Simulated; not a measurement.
Two states of EuAgBi

```
CELL_PARAMETERS angstrom
4.86989 0.00000 0.00000
-2.43494 4.21745 0.00000
0.00000 0.00000 16.25426
ATOMIC_POSITIONS crystal
Bi 0.33330 0.66670 0.12500
Bi 0.33330 0.66670 0.62500
Bi 0.66660 0.33330 0.37500
Bi 0.66660 0.33330 0.87500
Ag 0.33330 0.66670 0.37500
Ag 0.33330 0.66670 0.87500
Ag 0.66660 0.33330 0.12500
Ag 0.66660 0.33330 0.62500
Eu 0.00000 0.00000 0.00000
Eu 0.00000 0.00000 0.50000
Eu 0.00000 0.00000 0.25000
Eu 0.00000 0.00000 0.75000
```

Level: PBE, with U = 4.04 eV and J = 0.65 eV on Eu f (all-electron-ortho-atomic projectors); 420 eV; 6×6×2 Γ-centred mesh; fermi-dirac occupations (width 0.0538 eV); the program, fixed geometry.

State A: Eu9 up, Eu10 down, Eu11 up, Eu12 down (collinear spin). State B: Eu9 up, Eu10 up, Eu11 up, Eu12 up (collinear spin).

Q: Which state is lower, and how do they differ?

A: They are level within 1 meV an atom.

```
state  free energy (meV/atom)  largest moment in a small sphere (μB)  net moment (μB/cell)  gap on mesh (eV)  pressure (GPa)  largest force (eV/Å)
    A                     0.7                                   6.96                  0.00             metal             2.7                  0.02
    B                     0.0                                   6.95                 28.14             metal             2.6                  0.00
```

Origin: a database entry at a rescaled volume.

Of two timed runs behind this (inputs of 12 atoms), the shorter took 7.8 min of wall time and the longer 9.6 min, on 2 threads (processor not recorded). The program was a development build.
